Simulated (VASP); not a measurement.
**ErN under changes of volume**

One of the cells (14.529 Å³/atom); the others are scaled copies at fixed shape and fractional positions:

```xyz
2
Lattice="0.0000 2.4401 2.4401 2.4401 0.0000 2.4401 2.4401 2.4401 0.0000" Properties=species:S:1:pos:R:3 pbc="T T T"
Er    0.0000    0.0000    0.0000
N     2.4401    2.4401    2.4401
```

* Program: VASP 6.6.1
* Functional: PBE
* Potentials or basis: VASP PAW PBE potentials, release 64 (Er, N)
* Cutoff: 520 eV
* k mesh: 9 × 9 × 9
* Occupations: fermi-dirac, width 0.05 eV
* Spin: collinear spin, ferromagnetic start
* Starting moments: [3.0, 0.0] μB

```tsv
volume (Å³/atom)	energy over the lowest point (meV/atom)	pressure (GPa)
13.389	?	?
13.674	11.18	6.9
13.959	1.77	3.5
14.529	0.00	-2.5
14.814	6.55	-5.1
15.098	17.41	-7.3
```

Question: What does the run at 13.389 Å³/atom give?

Answer: Energy over the lowest point 27.02 meV/atom; pressure 10.7 GPa.

Worked out: A Birch-Murnaghan fit of order 3 (a polynomial in V^(-2/3)) to the other rows has its minimum at 14.29 Å³/atom with B0 = V·E''(V) = 147 GPa and B' = 4.0. It gives 27.08 meV/atom at 13.389 Å³/atom, against the run's 27.02, and -dE/dV = 10.9 GPa, against 10.7.

Energies are extrapolated to zero smearing.

Caveats: the magnetic or orbital state may not be the lowest; without U or exact exchange the f levels are misplaced, which can close gaps and shift moments and volumes.

Timing: 6 timed runs behind this (PBE equation of state; inputs of 2 atoms) needed 3.2 to 6.2 min of wall time each (median 4.2 min), on one MPI rank of Intel Xeon Platinum 8488C (Sapphire Rapids). Launch command: `mpirun -np 1 vasp_std > vasp.out`. The hosts were shared, so the times are rough.
